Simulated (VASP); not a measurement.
# Energy at fixed spin moment: k-point spacing (1/Å) in 9 materials

VASP 6.6.1, energy at fixed spin moment. Wanted: energies at fixed moments within 2 meV/atom; moment left free within 0.06 muB per cell.

Each entry is the loosest tested value from which on all tighter ones lie within half of the tolerance of the tightest run of that material's series.

| Material | Functional | Energies at fixed moments: k-point spacing (1/Å) | Moment left free: k-point spacing (1/Å) |
|---|---|---|---|
| NiAl (Pm-3m) | LDA | 0.15 | ≤ 0.4 |
| Mn (P6_3/mmc) | PBEsol | 0.15 | ≤ 0.4 |
| AlCo (Pm-3m) | LDA | 0.15 | ≤ 0.4 |
| GaCo (Pm-3m) | PBE | 0.15 | 0.24 |
| TiNi (P4/mmm) | PBEsol | 0.16 | 0.3 |
| TiFe (Pm-3m) | LDA | 0.16 | 0.3 |
| Fe (P6_3/mmc) | LDA | 0.19 | ≤ 0.4 |
| V (P6_3/mmc) | PBE | 0.19 | ≤ 0.4 |
| Co (P-3m1) | PBE | 0.19 | 0.24 |

A ≤ means that even the loosest run tried was enough; a > means that the value before the tightest run was still off, so the need isn't settled.

In 9 of the 9 materials the energies at fixed moments asks for a tighter value than the moment left free.

Wall-clock times with 2 atoms in the input: LDA relaxation (4 runs), 32 to 62 min each; PBEsol relaxation (2 runs), 69 to 80 min each; PBE relaxation (3 runs), 73 min to 2.9 h each. They ran on 4 MPI ranks of various AMD EPYC and Intel Xeon processors. The times give a sense of scale, and aren't a controlled comparison. The hosts were shared with other jobs.
